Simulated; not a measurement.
Relaxed sheet of NiO$_{2}$, cell area A = 6.844 Å²:

```
CELL_PARAMETERS angstrom
2.81117 0.00000 0.00000
-1.40559 2.43454 0.00000
0.00000 0.00000 29.76633
ATOMIC_POSITIONS crystal
O 0.99663 0.99327 0.46823
Ni 0.32997 0.65993 0.50000
O 0.66330 0.32659 0.53177
```

Theory: DFT PBE+D3(BJ), scalar-relativistic, plane waves, PAW. Plane waves to 420 eV, a k mesh through Γ of 12×12×1 on the computed 3-atom cell and Gaussian smearing (0.02 eV); no spin polarisation. No periodic images along c.

Under strain along y with x held, atoms relaxed, stress positive in compression; ΔE is the free energy at this smearing, of which the stress is the derivative:

```csv
strain (%),σxx (N/m),σyy (N/m),ΔE (meV/cell),thickness (Å)
-2,0.687,3.004,12.68,1.916
+2,-0.607,-2.807,12.23,1.867
```

Q: Which in-plane elastic constants follow from the stresses?

A: Central differences over Δε = 0.04 give C22 = 145.3 N/m from the stress along the strain and C12 = 32.4 N/m from the stress across it. The sheet is hexagonal, so C22 = C11: Poisson's ratio is C12/C11 = 0.22, Young's modulus (C11² − C12²)/C11 = 138 N/m and the shear modulus (C11 − C12)/2 = 56.5 N/m.

Q: Do the energies agree?

A: The second difference [ΔE(−ε) + ΔE(+ε)]/(A·ε²) = (12.68 + 12.23) meV/(6.844 Å² × 0.0004) × 16.02 N/m per eV/Å² = 145.8 N/m should equal C22 = 145.3 N/m; they differ by 0.3 %, so the two routes agree. The stress in compression and in tension differ in size because of the third-order constants.

Q: The unstrained thickness between the outer atoms is 1.891 Å. How does it respond?

A: d ln t/dε = (1.867 − 1.916)/(1.891 × 0.04) = -0.65: the sheet thins as it is stretched, as its bonds turn towards the plane.

Q: The gap on the k mesh is 1.356 eV at −2 %, 1.319 eV unstrained and 1.236 eV at +2 %. What is its slope?

A: On the stretched side -41 meV a percent, on the compressed side -19 meV a percent. The slopes differ in sign or size, which suggests that different band extrema set the gap on the two sides.

The sheet resists in-plane strain through its network of covalent Ni–O σ bonds. Its thinning under tension is weaker than rotation of rigid bonds would require, so the bonds must lengthen as well as tilt.

Formally Ni(IV) is d⁶, and in an octahedral oxide field the gap separates filled t2g and O 2p states from empty, σ-antibonding eg states. Stretching the bonds weakens that antibonding interaction and probably lowers the conduction band, in keeping with the fall of the gap from 1.356 to 1.236 eV across the strain range. The unequal slopes need not mean a new kind of band edge: uniaxial strain breaks the hexagonal symmetry and can split equivalent valleys or degenerate states, which narrows the gap for either sign of strain and so adds to the fall in tension while offsetting part of the rise in compression.

The positive elastic constants support stability against small uniform in-plane strains, but not against phonons that enlarge the cell.

Wall times with 3 atoms in the input, where recorded: PBE+D3(BJ) relaxation (3 runs), 18 to 23 s each; PBE+D3(BJ) cell relaxation (2 runs), 19 to 27 s each. They ran on 2 threads of various Arm Neoverse and Intel Xeon processors. Launch command: `dft run input.yaml --threads 2 --pin off --max-ram 5120MiB --backend cpu --events-out ev --progress --plain --runs-dir out`. This isn't a like-for-like benchmark. The hosts were shared, so the times are rough. The program was a development build.
